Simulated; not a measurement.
The system is BaAs2Pd2.

```
Ba Pd As
1.0
     4.37614    0.00000    0.00000
     0.00000    4.37614    0.00000
     0.00000    0.00000    5.78548
Ba Pd As
1 2 2
Direct
  0.00000 0.00000 0.00000
  0.00000 0.50000 0.50000
  0.50000 0.00000 0.50000
  0.50000 0.50000 0.27529
  0.50000 0.50000 0.72471
```

The cell is a database's computed one.

* Program: an electronic-structure code
* Task: relaxation of cell and atoms
* Functional: RPBE
* Dispersion: D4
* Potentials or basis: built-in PAW
* Cutoff: 420 eV (not typed: the program's choice for these potentials)
* k mesh: 6 × 6 × 5
* Occupations: fermi-dirac, width 0.05 eV
* Spin: no spin polarisation

At the start: volume 22.16 Å³/atom.

Task: Where does the relaxation end?

Result: It ends after 7 steps and the volume is 21.55 Å³/atom (-2.8 %); space group P4/mmm (No. 123, to 0.05 Å).

The path:
| step | energy change (eV) | largest force (eV/Å) | volume (Å³) |
| --- | --- | --- | --- |
| 1 | 0.0000 | 0.7280 | 110.80 |
| 2 | -0.0570 | 0.1845 | 107.93 |
| 3 | -0.0603 | 0.0123 | 108.05 |
| 4 | -0.0606 | 0.0005 | 107.66 |
| 5 | -0.0598 | 0.0006 | 107.66 |
| 6 | -0.0598 | 0.0001 | 107.74 |
| 7 | -0.0599 | 0.0001 | 107.74 |

Final structure:
```xyz
5
Lattice="4.3628 0.0000 0.0000 0.0000 4.3628 0.0000 0.0000 0.0000 5.6605" Properties=species:S:1:pos:R:3 pbc="T T T"
Ba    0.0000    0.0000    0.0000
Pd    0.0000    2.1814    2.8302
Pd    2.1814    0.0000    2.8302
As    2.1814    2.1814    1.4635
As    2.1814    2.1814    4.1970
```

Caveat: the plane-wave basis is chosen anew once the cell has moved, so the energies of steps on either side of that aren't comparable; the PAW data sets come from PBE, with cores solved anew for the run's functional, which leaves a small shift of forces and pressure.

The RPBE+D4 cell relaxation behind this (5 atoms in its input) took 28 s of wall time on 2 threads of Intel Xeon Platinum 8259CL (Skylake/Cascade Lake), with a peak memory of 0.55 GiB. Launch command: `dft run input.yaml --threads 2 --pin off --max-ram 5632MiB --backend cpu --events-out ev --progress --plain --runs-dir out`. The host was shared, and the program was a development build.
